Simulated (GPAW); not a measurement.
Runs of GPAW 26.7.0 on Fe3Ge. It takes space group Pm-3m (No. 221, cubic). Conventional cell: a = 3.661 Å, b = 3.661 Å, c = 3.661 Å, α = 90.00°, β = 90.00°, γ = 90.00°. Ge (site symmetry m-3m) is surrounded by 12 Fe at 2.59 Å. Fe (site symmetry 4/mmm) has 4 Ge at 2.59 Å and 8 Fe at 2.59 Å as nearest neighbours. The cell comes from a database or a generator and needn't be the stable form of this composition.

```tsv
level	gap on the mesh (eV)	pressure (GPa)	moment (μB)	relaxed volume (Å³/atom)
PBEsol	none	-0.1	(a)	11.63
PBEsol+D3(BJ)	none	-0.1	6.17	11.35
PBEsol+D3(BJ)+ATM	none	-0.1	6.19	(b)
PBEsol+D3	none	-0.1	6.17	11.35
PBEsol+D4	none	-0.1	6.20	11.47
```

Alike in all rows: task relaxation of cell and atoms; potentials or basis PAW data sets generated in the run's folder for this functional, pw; spin collinear, ferromagnetic start; cell relaxed; k mesh 7 × 7 × 7; cutoff (eV) 600; smearing fermi-dirac 0.05 eV.

Task: Estimate the missing entries.

Result: (a) 6.24; (b) 11.41.

Caveats: each step starts from the last one's moments, so a moment once lost doesn't come back; the real-space grid changes only in steps as the cell moves; pairwise dispersion overbinds metals, which lowers pressure and volume (some runs).

A k mesh can miss the band edges, and the runs leave out spin-orbit coupling on Ge.

A gap of «none» marks a metal or a gap under the smearing width.

Time and hardware: 5 timed runs behind this (inputs of 4 atoms) took 2 to 3.8 min of wall time each (median 3 min), on one thread of AMD EPYC 7R43 (Zen 3). For example: PBEsol cell relaxation, 2 min; PBEsol+D3 cell relaxation, 2.3 min; PBEsol+D4 cell relaxation, 3 min; PBEsol+D3(BJ) cell relaxation, 3.2 min. This isn't a like-for-like benchmark. The hosts were shared with other jobs.
